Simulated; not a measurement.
**Strain response of CaCuGe**

These are results of an electronic-structure code, DFT PBE, scalar-relativistic, plane waves, PAW, not measurements. (420 eV cutoff, 12×12×12 k-mesh, Gaussian smearing of 0.10 eV, no spin polarisation)

Starting point, cell and atoms relaxed:

```yaml
crystal:
  lattice:
    - [4.31342, 0.00000, 0.00000]
    - [-2.15671, 3.73553, 0.00000]
    - [0.00000, 0.00000, 3.76913]
  atoms:
    - { symbol: Ca, position: [0.66667, 0.33333, 0.00000] }
    - { symbol: Cu, position: [0.00000, 0.00000, 0.50000] }
    - { symbol: Ge, position: [0.33333, 0.66667, 0.50000] }
```

Deformation: biaxial strain in the a-b plane, with the length and tilt of c and the atoms relaxed, all within the symmetry that the strain leaves. Energies are extrapolated to zero smearing. Stress is positive in compression, on the Cartesian axes of the cell above.

```
strain (%)  ΔE (meV/atom) a (Å) b (Å) c (Å)  σxx (GPa)  σyy (GPa)  σzz (GPa)
      -2.0            6.2  4.227  4.227  3.899       2.29       2.29       0.01
      +0.0            0.0  4.313  4.313  3.769       0.00       0.00       0.03
      +2.0            4.8  4.400  4.400  3.643      -1.97      -1.97       0.00
```

Wall-clock times with 3 atoms in the input, where recorded: PBE single point, 25 s; PBE cell relaxation (2 runs), 2.6 to 2.8 min each. They ran on one thread (processor not recorded). Each time covers all that its run computed. The program was a development build.
